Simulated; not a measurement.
## Thermal properties of Ni3Sn from its phonons

Level of theory: DFT PBE, scalar-relativistic, plane waves, PAW. Settings: 420 eV plane-wave cutoff, Γ-centred 12×12×10 mesh, Fermi-Dirac smearing of 0.15 eV. No spin polarisation. Phonons by linear response, acoustic sum rule imposed.

The cell, relaxed at this level:
Space group P6_3/mmc (No. 194). a = 5.321 Å, b = 5.321 Å, c = 4.261 Å, α = 90.00°, β = 90.00°, γ = 120.00°
```csv
atom,site,symmetry,x,y,z
Ni,6h,mm2,0.8406,0.6812,0.2500
Sn,2c,-6m2,0.3333,0.6667,0.2500
```

It was relaxed at this level from a cell as deposited in COD. In a metal, frequencies and elastic constants depend on the k mesh and the smearing, soft modes and shear constants most. Some empty bands missed the eigensolver's threshold. Spin–orbit coupling is left out, which matters for heavy elements. The q mesh is coarse, so values between its points are rough.

Force constants from linear response on a 2×2×2 q mesh, interpolated to a fine mesh.

Phonon density of states, in bins of 5 cm⁻¹:
(bin centre (cm⁻¹), share of modes (%)): (2.5, 0.0), (7.5, 0.0), (12.5, 0.0), (17.5, 0.0), (22.5, 0.0), (27.5, 0.1), (32.5, 0.1), (37.5, 0.1), (42.5, 0.2), (47.5, 0.2), (52.5, 0.3), (57.5, 0.4), (62.5, 0.5), (67.5, 0.6), (72.5, 0.7), (77.5, 1.0), (82.5, 1.1), (87.5, 1.3), (92.5, 2.5), (97.5, 3.5), (102.5, 2.5), (107.5, 1.8), (112.5, 1.9), (117.5, 3.0), (122.5, 4.2), (127.5, 2.6), (132.5, 3.3), (137.5, 3.3), (142.5, 1.8), (147.5, 5.1), (152.5, 5.3), (157.5, 3.9), (162.5, 3.7), (167.5, 2.2), (172.5, 1.7), (177.5, 1.8), (182.5, 2.2), (187.5, 2.9), (192.5, 2.9), (197.5, 2.6), (202.5, 1.8), (207.5, 2.8), (212.5, 2.7), (217.5, 3.3), (222.5, 3.1), (227.5, 3.4), (232.5, 3.9), (237.5, 3.4), (242.5, 2.3), (247.5, 1.4), (252.5, 0.6)

(1) What is the zero-point energy per atom?

(2) How large are the vibrational entropy and heat capacity at 300 K?

(3) Tabulate them against temperature.

Answers

(1) 30.3 meV.

(2) S = 3.99 k_B and C_V = 2.84 k_B per atom, 95 % of the Dulong–Petit value.

(3)
```tsv
T (K)	F_vib (meV/atom)	S (k_B/atom)	C_V (k_B/atom)
100	26.7	1.24	1.93
200	8.5	2.87	2.66
300	-21.3	3.99	2.84
400	-59.4	4.82	2.91
500	-103.8	5.47	2.94
600	-153.3	6.01	2.96
700	-207.1	6.46	2.97
800	-264.5	6.86	2.98
900	-325.2	7.21	2.98
1000	-388.7	7.53	2.98
```

Cost: the PBE phonon run behind this needed 44 min on 4 threads of AMD EPYC 9R45 (Zen 5), with a peak memory of 6.5 GiB. Command: `dft run input.yaml --threads 4 --pin off --max-ram 8192MiB --backend cpu --events-out ev --progress --plain --runs-dir out`. The host was shared with other jobs. The program was a development build.
